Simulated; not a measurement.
InGaAs2: moving As off its site

InGaAs2, P-4m2, a = 4.225 Å, c = 5.962 Å (as given, not relaxed at this level: -2.4 GPa, forces to 0.06 eV/Å). The structure is a Materials Project entry; whether it is the stable form wasn't checked. The program: r2SCAN, PAW, 500 eV, Γ-centred 8×8×6 mesh on 4 atoms, Gaussian smearing 0.03 eV; no spin polarisation.

```
CELL_PARAMETERS angstrom
4.22500 0.00000 0.00000
0.00000 4.22500 0.00000
0.00000 0.00000 5.96215
ATOMIC_POSITIONS crystal
In 0.00000 0.00000 0.50000
Ga 0.50000 0.50000 0.00000
As 0.50000 0.00000 0.76848
As 0.00000 0.50000 0.23153
```

Atom 3 (As) moves by x along the unit vector (0.000, 1.000, 0.000), with its periodic images; all else is held. y is the free energy of the cell over the start, F the force along the path summed over the moved atoms. Symmetry makes y even in x.

| x (Å) | y (meV) | F (eV/Å) |
| --- | --- | --- |
| -0.100 | 36.69 | 0.74 |
| -0.060 | 13.16 | 0.44 |
| -0.020 | 1.46 | 0.15 |
| 0.000 | 0.00 | 0.00 |
| 0.030 | 3.29 | -0.22 |
| 0.040 | 5.84 | -0.29 |
| 0.050 | ? | ? |
| 0.070 | 17.93 | -0.51 |
| 0.080 | 23.44 | -0.59 |
| 0.090 | 29.69 | -0.66 |

Task: Fit y = c2 x² + c4 x⁴ to the energies of the other rows, give the force constant, and predict energy and force of the missing row.

Result: Least squares on the rows shown. y = 3649.4 x² + 1977.8 x⁴. The force constant is 2 c2 = 7.30 eV/Å², for the cell as given, at -2.4 GPa (for all images moving together, not for a lone atom). The force −dy/dx at the missing row is -0.37 eV/Å (computed -0.37). At x = 0.050 the fit asked for gives 9.14 meV. The run gave 9.14 meV, the same to the digits shown.

The energy rises on both sides of the starting position in an almost purely harmonic well, with only a slight quartic stiffening at the largest displacements. The arsenic atom bridges two gallium and two indium neighbours, and this path lies in the Ga-As-Ga plane. One Ga-As bond is therefore compressed while its partner is stretched, whereas the In-As bonds change length only to second order and mainly bend. The restoring force thus probably comes chiefly from stretching the directional, partly ionic Ga-As bonds, with a smaller angular contribution. The odd anharmonic terms of the two opposed bonds cancel by symmetry, which helps explain why the curve stays so nearly parabolic. Since the negative pressure means a cell under tension, its bonds are probably somewhat softer than they would be at the equilibrium volume. The match at the omitted point confirms a smooth interpolation within the sampled range. The curvature shows stability against this one displacement only, and is not by itself a phonon frequency, which would also require the coupling to the other sublattices.

Cost: 10 of the runs behind this (r2SCAN single point; inputs of 4 atoms) took 53 to 93 s of wall time each (median 54 s), on 1 to 2 threads of Arm Neoverse V1 or Intel Xeon at 2.5 GHz (Skylake/Cascade Lake). Launch command of the longest: `dft run input.yaml --threads 1 --pin off --max-ram 2560MiB --backend cpu --events-out ev --progress --plain --runs-dir out`. The hosts were shared, so the times are rough. The program was a development build.
